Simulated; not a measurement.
# A series in volume per atom on LaAs

All results are calculated. Periodic Kohn-Sham DFT of a crystal at fixed atoms; pressure and stress are positive in compression; the energy is the free energy less that of spherical unpolarised free atoms; site moments are those in the method's own spheres, positive along +z.

Cell of the first row (space group Fm-3m, No. 225):
```
cell vectors (Å)
   0.0000     3.0211     3.0211
   3.0211     0.0000     3.0211
   3.0211     3.0211     0.0000
atoms (fractions of the cell vectors)
La  0.00000  0.00000  0.00000
As  0.50000  0.50000  0.50000
```

Settings of every row: method frozen-core PAW; functional PBE; relativity scalar; k mesh 12x12x12; filling fermi-dirac; smearing width 0.03 eV; wave cutoff 420 eV; paw set soft_2.

Atom start moment: 0 on all atoms.

Limits: no spin-orbit coupling on heavy atoms.

```
row  volume per atom (Å³)  pressure (GPa)
  1                27.574           5.657
  2                28.148           3.923
  3                28.723               ?
  4                29.297           0.933
  5                29.872           -0.35
```

Question: what pressure should row 3 give?

Worked fit of pressure. Take u = (V_r/V)^(2/3) − 1 with V_r = 28.723 Å³ an atom, which is twice the finite (Eulerian) strain; such expansions in the strain, on which the Birch-Murnaghan equation of state is built, carry the rest volume and the bulk modulus. The shown rows have u = 0.02759, 0.01357, -0.0131, -0.02581. Least squares give pressure = 2.3512 + 111.984 × u + 284 × u² GPa; a straight line predicts inner rows, each left out in turn, worse (root mean square 0.12 against 0.0002 GPa). All shown rows lie on it to the printed digit. The pressure vanishes at u = -0.0223, or V = 29.71 Å³ an atom, and there the bulk modulus at fixed shape and fractions is B = −V dP/dV = (2/3)(1 + u) dP/du = 64.8 GPa. The withheld row has u = 0, so the fit gives 2.3512 + 111.984 × (0) + 284 × (0)² = 2.351 GPa.

The calculation gave 2.353 GPa. The fit lies 0.002 GPa (0.033 % of the column's range) below it; its largest miss of a shown row is 0.000 GPa.

Timing: 5 timed runs behind this (inputs of 2 atoms) needed 4.5 to 14 s of wall time each (median 4.6 s), on one thread (processor not recorded). The program was a development build.
